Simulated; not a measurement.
# CuAsSe2: relaxation and properties, part 2 of 2

This session takes CuAsSe2 and sets out to relax cell and atoms and see whether it has a gap, which orbitals make up the states near it and how charge is shared.

DFT PBE, scalar-relativistic, plane waves, PAW. The steps go on from the part before.

## 4. Changing settings: pseudopotentials.kind nc, pseudopotentials.accuracy standard, ecutwfc left out

The input, input.yaml:

```yaml
crystal:
  lattice:
    - [2.1957741689, 1.2677308075, 5.8737839432]
    - [-2.1957741689, 1.2677308075, 5.8737839432]
    - [0.0, -2.535461615, 5.8737839432]
  atoms:
    - { symbol: Cu, position: [0.5071551947, 0.5071551947, 0.5071551947] }
    - { symbol: As, position: [0.0047345028, 0.0047345028, 0.0047345028] }
    - { symbol: Se, position: [0.8684025699, 0.8684025699, 0.8684025699] }
    - { symbol: Se, position: [0.3687077326, 0.3687077326, 0.3687077326] }
kpoints:
  mp_grid: { grid: [9, 9, 9] }
hamiltonian:
  xc: pbe
  pseudopotentials: { kind: nc, accuracy: standard }
scf:
  occupations: { method: gaussian, width: 0.02 }
output:
  forces: true
  eigenvalues: true
  stress: true
```

Started as:

```
dft run input.yaml --threads 1 --pin off --max-ram 2560MiB --backend cpu --events-out ev --progress --plain --runs-dir out
```

What it wrote (excerpt; [...] marks lines left out):

```text
Warning: RAYON_NUM_THREADS=1 ignored (pool sized by the plan → 1); use --threads N
[...]
Pseudopotentials: kind: nc
Pseudopotential: Cu, nc, valence charge 19, recommended cutoff 1251.723767 eV (normal), Cu.nc.paw (PseudoDojo's, or run here from an input of PseudoDojo's; its table is named by hamiltonian.pseudopotentials.accuracy)
Pseudopotential: As, nc, valence charge 15, recommended cutoff 1142.878222 eV (normal), As.nc.paw (PseudoDojo's, or run here from an input of PseudoDojo's; its table is named by hamiltonian.pseudopotentials.accuracy)
Pseudopotential: Se, nc, valence charge 16, recommended cutoff 1170.089609 eV (normal), Se.nc.paw (PseudoDojo's, or run here from an input of PseudoDojo's; its table is named by hamiltonian.pseudopotentials.accuracy)
Functional definition: PBE
[...]
Crystal: 4 atoms, lattice volume = 98.103 Å³
[...]
k-points: 85 of 729 (time reversal used)
[...]
SCF iter   1: F=—  HF=-14645.182439 eV  |F-HF|=—  |Δ(HF+E_count)|=         —  Δρ=6.60e-2  dr2=4.70e0  ethr=3.10e-3  ⟨swp⟩=7.5  Hψ=14242  notcnv=0
[...]
SCF iter  10: F=-14643.911870 eV  HF=-14643.911870 eV  |F-HF|=1.58e-8  |Δ(HF+E_count)|=   1.68e-7  Δρ=2.72e-6  dr2=1.13e-8  ethr=1.52e-10  ⟨swp⟩=12.7  Hψ=13751  notcnv=0
[...]
SCF converged after 10 iterations
Free energy (F): -14643.911870 eV
[...]
E sigma→0 (E₀):  -14643.911870 eV
Fermi energy:    8.721241 eV
[...]
--- Forces (eV/Å), atoms counted from 1 ---
  atom   1  Cu     0.00000000    -0.00000000    -0.00522147
  atom   2  As     0.00000000     0.00000000     0.02160857
  atom   3  Se     0.00000000     0.00000000    -0.02693956
  atom   4  Se     0.00000000    -0.00000000     0.01048240
[...]
--- Stress (GPa, compression-positive) ---
       -0.052774       0.000000       0.000000
        0.000000      -0.052774      -0.000000
        0.000000      -0.000000       0.067537
  P = ⅓ Tr σ = -0.0127 GPa (-0.127 kbar)
--- Band table (eV; the first three rows and the last of 85) ---
[...]
```

It took 88 s on 1 thread of an x86-64 CPU, shared host; peak memory 1.1 GiB.

```
    run     ending   energy change  pressure (GPa)  gap (eV)  force (eV/Å)  cycles  time
 step 3  converged               -             0.0      0.37          0.00       -  83 s
variant  converged  not comparable             0.0      0.37          0.03      10  88 s
```

Total energies don't compare across a change of potentials; the largest force goes from 0.00 to 0.03 eV/Å. The cutoff changed too.

## 5. Electronic structure at the relaxed geometry

The input, input.yaml:

```yaml
crystal:
  lattice:
    - [2.1957741689, 1.2677308075, 5.8737839432]
    - [-2.1957741689, 1.2677308075, 5.8737839432]
    - [0.0, -2.535461615, 5.8737839432]
  atoms:
    - { symbol: Cu, position: [0.5071551947, 0.5071551947, 0.5071551947] }
    - { symbol: As, position: [0.0047345028, 0.0047345028, 0.0047345028] }
    - { symbol: Se, position: [0.8684025699, 0.8684025699, 0.8684025699] }
    - { symbol: Se, position: [0.3687077326, 0.3687077326, 0.3687077326] }
basis:
  ecutwfc: 420
kpoints:
  mp_grid: { grid: [9, 9, 9] }
  band_path:
    path:
      - [[0.0, 0.0, 0.0], [-0.5, -0.5, -0.5], [-0.5, -0.19772133, -0.80227867]]
      - [[-0.19772133, 0.19772133, -0.5], [0.0, 0.0, -0.5], [0.0, 0.0, 0.0], [0.0, 0.34886067, -0.34886067]]
      - [[-0.34886067, 0.0, -0.65113933], [-0.5, 0.0, -0.5], [0.0, 0.0, 0.0]]
    npoints: 14
hamiltonian:
  xc: pbe
scf:
  occupations: { method: gaussian, width: 0.02 }
  n_extra_bands: 10
output:
  forces: true
  stress: true
  eigenvalues: true
  populations: true
  dos: { projected: true, de: 0.02, nscf_kmesh: { grid: [14, 14, 14] } }
  bader: true
```

Started as:

```
dft run input.yaml --threads 1 --pin off --max-ram 2560MiB --backend cpu --events-out ev --progress --plain --runs-dir out
```

What it wrote:

```text
Warning: RAYON_NUM_THREADS=1 ignored (pool sized by the plan → 1); use --threads N
basis.fft_grid_basis auto: the FFT boxes are laid along the combinations [[1, 0, -1], [0, 1, -1], [0, 0, 1]] of the cell's own vectors, 4.392, 4.392 and 6.398 Å long. The dense box has 30×30×45 points. Along the cell's own vectors, as sized, it would have 45×45×45, 2.25 times as many. Of the 6 symmetry operations that the crystal satisfies within crystal.symmetry.tolerance (time reversal apart; of a slab, those that keep its plane) the dense box along the cell's own vectors carries 6, and the one as laid loses 4 of those. basis.fft_grid_basis: typed keeps the cell's own vectors: state it where this run's energies or levels are differenced outside the engine with another run's, or held beside a run that keeps those vectors.
scf.n_extra_bands = 10 over 33 filled bands (N_el = 66.0): the run solves 43 bands
[... 10 set-up lines as earlier in the session ...]
Crystal: 4 atoms, lattice volume = 98.103 Å³
Basis set: ecut = 420 eV, 1927 PW (Γ), FFT grids on a1−a3, a2−a3, a3, exchange–correlation on 60×60×90 points (8 copies of the dense FFT grid, shifted against one another)
Bands: 43, of which v1, the nominal top of the filled ones, is band 33 counted from 1 (32 counted from 0)
[... 2 set-up lines as earlier in the session ...]
k-points: 85 of 729 (time reversal used)
[... 10 set-up lines as earlier in the session ...]
SCF iter   1: F=—  HF=-22419.580352 eV  |F-HF|=—  |Δ(HF+E_count)|=         —  Δρ=1.97e-3  dr2=5.73e-3  ethr=1.77e-3  ⟨swp⟩=6.2  Hψ=14240  notcnv=0  defer=3
preconditioner: auto → Resta (q_TF=auto, 2.554 Å⁻¹)  ε∞=4.8  [insulator: Δε(μ)=0.378 eV  Ē_g=10.182 eV  σ=0.020 eV  W_gap=1.00  n_scr=28 (ndim 8)  ℏωp=19.8 eV  f_vac=0.136  D(μ)=0.00/eV (n_scr^D=0)  ε∞_Penn≈4.8]
SCF iter   2: F=—  HF=-22419.580559 eV  |F-HF|=—  |Δ(HF+E_count)|=   2.06e-4  Δρ=1.34e-3  dr2=1.94e-3  ethr=8.68e-6  ⟨swp⟩=2.0  Hψ=5906  notcnv=0  defer=440
SCF iter   3: F=—  HF=-22419.581222 eV  |F-HF|=—  |Δ(HF+E_count)|=   6.63e-4  Δρ=2.28e-3  dr2=3.84e-3  ethr=2.95e-6  ⟨swp⟩=2.0  Hψ=6374  notcnv=0  defer=440  recentre
SCF iter   4: F=—  HF=-22419.580648 eV  |F-HF|=—  |Δ(HF+E_count)|=   5.74e-4  Δρ=4.38e-4  dr2=2.31e-4  ethr=2.95e-6  ⟨swp⟩=2.1  Hψ=6351  notcnv=0  defer=440
SCF iter   5: F=—  HF=-22419.580702 eV  |F-HF|=—  |Δ(HF+E_count)|=   5.36e-5  Δρ=1.36e-4  dr2=3.18e-5  ethr=3.50e-7  ⟨swp⟩=2.0  Hψ=4134  notcnv=0  defer=440
SCF iter   6: F=—  HF=-22419.580730 eV  |F-HF|=—  |Δ(HF+E_count)|=   2.84e-5  Δρ=5.09e-5  dr2=4.04e-6  ethr=4.82e-8  ⟨swp⟩=2.0  Hψ=4367  notcnv=0  defer=440
SCF iter   7: F=—  HF=-22419.580735 eV  |F-HF|=—  |Δ(HF+E_count)|=   5.29e-6  Δρ=2.01e-5  dr2=4.34e-7  ethr=6.12e-9  ⟨swp⟩=2.0  Hψ=4745  notcnv=0  defer=440
SCF iter   8: F=-22419.580736 eV  HF=-22419.580736 eV  |F-HF|=9.55e-9  |Δ(HF+E_count)|=   6.62e-7  Δρ=6.29e-6  dr2=4.57e-8  ethr=1.52e-10  ⟨swp⟩=9.1  Hψ=18075  notcnv=0
SCF 1 converged in 8 iterations: F = -22419.580736 eV  dr2 = 4.57e-8
NSCF: frozen V_eff on 101 k-points
NSCF: frozen V_eff on 288 k-points
SCF converged after 8 iterations
Free energy (F): -22419.580736 eV
Harris-Foulkes:  -22419.580736 eV  (|F-HF|=9.55e-9)
Internal energy: -22419.580736 eV  (E = F + TS)
E sigma→0 (E₀):  -22419.580736 eV
Fermi energy:    8.306968 eV
--- Per-component energies (eV) ---
  E_band       = -1574.692087
  E_kinetic    = 636.257888
  E_local      = -12572.010115  (includes V_loc(G=0)·N_el)
  E_nonlocal   = -1460.191946
  E_hartree    = 6003.576061
  E_xc         = -374.003941
  E_vxc        = -386.685276  (∫ρ·V_xc dr)
  E_paw        = -7329.814059  (= ΣΔE_a)
  E_vpaw       = 200.773745  (= ΣTr[D̂ρ^β])
  E_aug_tail   = -0.000910  (compensation charges beyond the density's cutoff)
  E_ewald      = -7323.393714
  E_smearing   = -0.000000  (= −TS)
  E_closure    = 0.000000  (closes the sum)
  Σ components = -22419.580736   (vs F -22419.580736, Δ=0.00e0)
--- Forces (eV/Å), atoms counted from 1 ---
  atom   1  Cu     0.00000000    -0.00000000    -0.00312654
  atom   2  As     0.00000000     0.00000000    -0.00168608
  atom   3  Se     0.00000000     0.00000000     0.00383952
  atom   4  Se     0.00000000    -0.00000000     0.00097369
  max |Σ_I F_I| component: 5.89e-7 eV/Å
--- Stress (GPa, compression-positive) ---
        0.004719       0.000000       0.000000
        0.000000       0.004719      -0.000000
        0.000000      -0.000000      -0.024687
  P = ⅓ Tr σ = -0.0051 GPa (-0.051 kbar)
--- Band table (eV; the first three rows and the last of 85) ---
  k-point 0: bands = ["-103.6115", "-61.0736", "-60.9830", "-60.9830", "-40.4060", "-40.4060", "-40.2918", "-40.2918", "-40.2579", "-40.0435", "-39.9978", "-39.9978", "-39.8793", "-39.8793", "-28.7034", "-28.7034", "-28.6552", "-28.6552", "-28.6500", "-7.1742", "-5.0850", "-1.1534", "3.2802", "3.6845", "3.6845", "4.8345", "4.8345", "5.0939", "6.1157", "6.1157", "7.4567", "7.7692", "7.7692", "8.6099", "8.6099", "9.1840", "11.0198", "13.0543", "13.0543", "14.1910", "15.3763", "17.4914", "17.4914"]
  k-point 1: bands = ["-103.6115", "-61.0736", "-60.9830", "-60.9830", "-40.4060", "-40.4060", "-40.2918", "-40.2918", "-40.2579", "-40.0435", "-39.9978", "-39.9978", "-39.8793", "-39.8793", "-28.7034", "-28.7034", "-28.6553", "-28.6552", "-28.6500", "-7.0922", "-5.0854", "-1.3367", "2.8248", "3.5730", "4.1904", "4.8364", "4.8930", "5.0458", "6.1307", "6.1374", "7.2545", "7.3927", "7.6156", "8.7098", "8.9042", "9.7949", "10.9330", "12.9771", "13.3341", "14.6557", "15.5321", "16.9228", "17.3992"]
  k-point 2: bands = ["-103.6115", "-61.0736", "-60.9830", "-60.9830", "-40.4060", "-40.4060", "-40.2918", "-40.2918", "-40.2579", "-40.0435", "-39.9978", "-39.9978", "-39.8793", "-39.8793", "-28.7035", "-28.7032", "-28.6553", "-28.6553", "-28.6499", "-6.8555", "-5.1073", "-1.8045", "2.5864", "3.3197", "4.1147", "4.8056", "4.8647", "5.4569", "6.1724", "6.1908", "6.7874", "7.0897", "7.2806", "9.0064", "9.6469", "10.6412", "10.8945", "13.1124", "14.0450", "15.1245", "15.7726", "16.4046", "17.2450"]
  k-point 84: bands = ["-103.6115", "-61.0736", "-60.9830", "-60.9830", "-40.4060", "-40.4060", "-40.2918", "-40.2918", "-40.2579", "-40.0435", "-39.9978", "-39.9978", "-39.8793", "-39.8793", "-28.7034", "-28.7034", "-28.6553", "-28.6552", "-28.6500", "-6.9243", "-5.4501", "-1.0955", "3.3693", "3.5642", "4.2024", "4.7151", "4.8404", "4.9261", "6.1668", "6.1786", "6.5940", "7.2520", "7.3820", "8.8969", "9.2359", "10.1271", "10.9422", "13.5117", "14.0607", "14.3245", "14.9521", "15.2519", "16.1321"]
--- Löwdin populations: 4 sites ---
  site symbol       q [e]
     0     Cu     18.4492
     1     As     14.7257
     2     Se     16.4126
     3     Se     16.1620
  spilling = 0.003797 (of n_electrons = 66.000000)
--- Bader charges: 4 sites ---
  site symbol  charge [e]  shift [e]
     0     Cu      0.3795     0.0026
     1     As      0.4705     0.0025
     2     Se     -0.4935     0.0034
     3     Se     -0.3565     0.0017
  estimated error of the sums over rays = 4.1e-4 e
```

Run time: 2 min. Hardware: 1 thread of an x86-64 CPU, shared host; peak memory 0.96 GiB.

Site by site:

```
atom  Löwdin electrons  Bader charge (e)  Bader volume (Å³)
 Cu1             18.45             +0.38               17.8
 As2             14.73             +0.47               22.5
 Se3             16.41             -0.49               30.0
 Se4             16.16             -0.36               27.8
```

The Löwdin counts miss 0.25 of the 66 electrons, which the atomic orbitals do not span, so they are no charges.

From bands.tsv, the levels nearest the gap at the path's corners, in eV from the valence-band top:

```tsv
point	band 30	band 31	band 32	band 33	band 34	band 35	band 36	band 37
Γ	-2.00	-0.66	-0.35	-0.35	0.49	0.49	1.06	2.90
T	-1.95	-1.55	-0.74	-0.74	0.96	0.96	1.61	2.91
H2	-1.83	-1.68	-1.09	-0.16	0.63	1.88	3.19	4.20
H0	-1.83	-1.68	-1.09	-0.16	0.63	1.88	3.19	4.20
L	-1.90	-1.85	-1.42	-1.17	2.04	2.87	3.23	3.65
Γ	-2.00	-0.66	-0.35	-0.35	0.49	0.49	1.06	2.90
S0	-1.81	-1.67	-1.15	-0.06	0.70	1.89	3.24	4.27
S2	-1.81	-1.67	-1.15	-0.06	0.70	1.89	3.24	4.27
F	-1.89	-1.75	-1.12	-0.70	0.88	2.45	2.66	3.37
Γ	-2.00	-0.66	-0.35	-0.35	0.49	0.49	1.06	2.90
```

Highest filled and lowest empty level along the path:

```
distance (1/Å)  highest filled (eV)  lowest empty (eV)
          0.00                -0.35               0.49
          0.15                -0.45               0.60
          0.31                -0.62               0.80
          0.46                -0.73               0.94
          0.66                -0.73               0.88
          0.91                -0.81               0.49
          1.15                -0.83               0.34
          1.40                -0.16               0.63
          1.52                -0.01               0.81
          1.68                -0.61               1.39
          1.84                -1.08               1.93
          2.03                -1.16               2.02
          2.27                -1.09               1.43
          2.51                -0.70               0.74
          2.75                -0.37               0.50
          3.02                -0.46               0.63
          3.31                -0.80               0.92
          3.60                -0.55               1.13
          3.81                -0.06               0.70
          3.93                -0.68               0.89
          4.06                -0.82               0.96
          4.18                -0.72               0.90
          4.37                -0.75               1.03
          4.63                -0.79               1.21
          4.88                -0.46               0.66
          5.14                -0.35               0.49
```

Counts of states by energy window (eV from the valence-band top), total and by projection:

| from | to | total | Cu 4s | Cu 3d | As 4p | Se 4p |
| --- | --- | --- | --- | --- | --- | --- |
| -8 | -7 | 0.00 | 0.00 | 0.00 | 0.00 | 0.00 |
| -7 | -6 | 0.14 | 0.00 | 0.00 | 0.06 | 0.07 |
| -6 | -5 | 2.80 | 0.13 | 0.07 | 0.91 | 1.64 |
| -5 | -4 | 2.77 | 0.19 | 0.15 | 0.62 | 1.73 |
| -4 | -3 | 4.29 | 0.10 | 1.37 | 0.21 | 2.51 |
| -3 | -2 | 2.35 | 0.00 | 1.39 | 0.20 | 0.57 |
| -2 | -1 | 7.21 | 0.04 | 5.77 | 0.32 | 0.87 |
| -1 | 0 | 2.44 | 0.02 | 1.04 | 0.20 | 1.03 |
| 0 | 1 | 1.24 | 0.01 | 0.06 | 0.57 | 0.43 |
| 1 | 2 | 1.76 | 0.07 | 0.04 | 0.76 | 0.64 |
| 2 | 3 | 2.70 | 0.25 | 0.03 | 1.09 | 0.92 |
| 3 | 4 | 1.96 | 0.54 | 0.01 | 0.37 | 0.56 |
| 4 | 5 | 0.65 | 0.16 | 0.00 | 0.01 | 0.09 |
| 5 | 6 | 2.36 | 0.08 | 0.01 | 0.05 | 0.11 |

A further 44 or so states lie below the table's range.

## 6. Variant: starting moments, mp_grid.shift [0.5, 0.5, 0.5], scf.algorithm density_mixing, spin_polarized true

The input, input.yaml:

```yaml
crystal:
  lattice:
    - [2.1957741689, 1.2677308075, 5.8737839432]
    - [-2.1957741689, 1.2677308075, 5.8737839432]
    - [0.0, -2.535461615, 5.8737839432]
  atoms:
    - { symbol: Cu, position: [0.5071551947, 0.5071551947, 0.5071551947], spin: 0.2 }
    - { symbol: As, position: [0.0047345028, 0.0047345028, 0.0047345028], spin: 0.2 }
    - { symbol: Se, position: [0.8684025699, 0.8684025699, 0.8684025699], spin: 0.2 }
    - { symbol: Se, position: [0.3687077326, 0.3687077326, 0.3687077326], spin: 0.2 }
basis:
  ecutwfc: 420
kpoints:
  mp_grid: { grid: [9, 9, 9], shift: [0.5, 0.5, 0.5] }
hamiltonian:
  xc: pbe
scf:
  occupations: { method: gaussian, width: 0.02 }
  algorithm: density_mixing
output:
  forces: true
  eigenvalues: true
  stress: true
magnetization:
  spin_polarized: true
```

Started as:

```
dft run input.yaml --threads 1 --pin off --max-ram 2560MiB --backend cpu --events-out ev --progress --plain --runs-dir out
```

What it wrote (excerpt; [...] marks lines left out):

```text
Warning: RAYON_NUM_THREADS=1 ignored (pool sized by the plan → 1); use --threads N
[...]
[... 5 set-up lines as earlier in the session ...]
[...]
Crystal: 4 atoms, lattice volume = 98.103 Å³
Basis set: ecut = 420 eV, 1927 PW (Γ), FFT grids on a1−a3, a2−a3, a3, exchange–correlation on 60×60×90 points (8 copies of the dense FFT grid, shifted against one another)
Bands: 41, of which v1, the nominal top of the filled ones, is band 33 counted from 1 (32 counted from 0)
[... 2 set-up lines as earlier in the session ...]
Magnetic group: BNS 160.65 (UNI 1295), of the structure as read, at distance tolerance 4.6e-5 Å
k-points: 85 of 729 (time reversal used)
[...]
Starting moments: Σ|m| = 0.8 μB on 4 of 4 sites
[...]
WARN: the starting moments were not kept: the SCF closed with an absolute magnetisation of 5.2e-6 μB, where they sum to 0.8 μB in size (4 sites). That is at most 0.1 of that sum. Measured as dr2_m measures the in/out step, that magnetisation stands 2.4e-12 eV from none, at or under the [...]
SCF converged after 17 iterations
Magnetization: 0.0000 μB (33.0000 up, 33.0000 down)
Absolute magnetization: 0.0000 μB (∫|ρ↑−ρ↓|, with the PAW one-centre terms)
Spin contamination: 0.0000 ħ² per cell (⟨S²⟩ above its minimum at these occupations)
Per-site moments (μB) at R_I (Å): [(-3.1200453021075515e-7, 1.0063479688264663), (7.323408898196408e-7, 0.9909705940366317), (-6.796530912603336e-7, 0.9909705940366317), (-6.357369604537223e-7, 1.0063479688264663)]
Free energy (F): -22419.580735 eV
[...]
E sigma→0 (E₀):  -22419.580735 eV
Fermi energy:    8.293292 eV
[...]
--- Forces (eV/Å), atoms counted from 1 ---
  atom   1  Cu     0.00000000    -0.00000000    -0.00309590
  atom   2  As     0.00000000     0.00000000    -0.00170846
  atom   3  Se     0.00000000     0.00000000     0.00388581
  atom   4  Se    -0.00000000    -0.00000000     0.00091881
[...]
--- Stress (GPa, compression-positive) ---
        0.004858       0.000000       0.000000
        0.000000       0.004858      -0.000000
        0.000000      -0.000000      -0.024730
  P = ⅓ Tr σ = -0.0050 GPa (-0.050 kbar)
--- Band table (eV; the first three rows and the last of 170) ---
[...]
```

It took 72 s on 1 thread of an x86-64 CPU, shared host; peak memory 0.78 GiB.

```
    run     ending  energy change  pressure (GPa)  gap (eV)  force (eV/Å)  cycles   time
 step 5  converged              0             0.0      0.37          0.00       8  2 min
variant  converged   0.0 meV/atom             0.0      0.34          0.00      17   72 s
```

Changing the spin polarisation, k-point mesh and solver moves the energy by 0.0 meV/atom, and the gap on the mesh goes from 0.37 to 0.34 eV. A gap read on a mesh depends on which points the mesh holds, and a coarse mesh shifts the density too.

## 7. What came out

This closing draws on all 2 parts. Changes of volume or cell count from the first structure of part 1.

| quantity | value |
| --- | --- |
| relaxed cell (conventional) | a = 4.392 Å, b = 4.392 Å, c = 17.621 Å, α = 90.00°, β = 90.00°, γ = 120.00° |
| space group (0.01 Å) | R3m (No. 160) |
| volume | 24.53 Å³/atom |
| formation energy (elements from runs with the same settings, not shown) | -0.03 eV/atom |
| gap | 0.33 eV, indirect on the path |
| Bader charges | Cu +0.38, As +0.47, Se -0.49 to -0.36 e |
| step 4, run with pseudopotentials.kind nc, pseudopotentials.accuracy standard, ecutwfc left out (against step 3) | converged; the largest force goes from 0.00 to 0.03 eV/Å |
| step 6, run with starting moments, mp_grid.shift [0.5, 0.5, 0.5], scf.algorithm density_mixing, spin_polarized true (against step 5) | 0.0 meV/atom; the gap on the mesh goes from 0.37 to 0.34 eV |

**Reading.** The volume hardly moved (+0.3 %). The gap is 0.33 eV, with the valence top between H0 and L and the conduction bottom between T and H2 on the path. Of the projected weight, the top eV of the valence band is Se 4p (44 %) and Cu 3d (43 %), and the lowest eV of the conduction band As 4p (49 %) and Se 4p (38 %). Bader charges of up to 0.5 e point to polar bonding.

These are semilocal Kohn-Sham gaps, which aren't the measured quantity. Such gaps usually fall short of the measured ones.
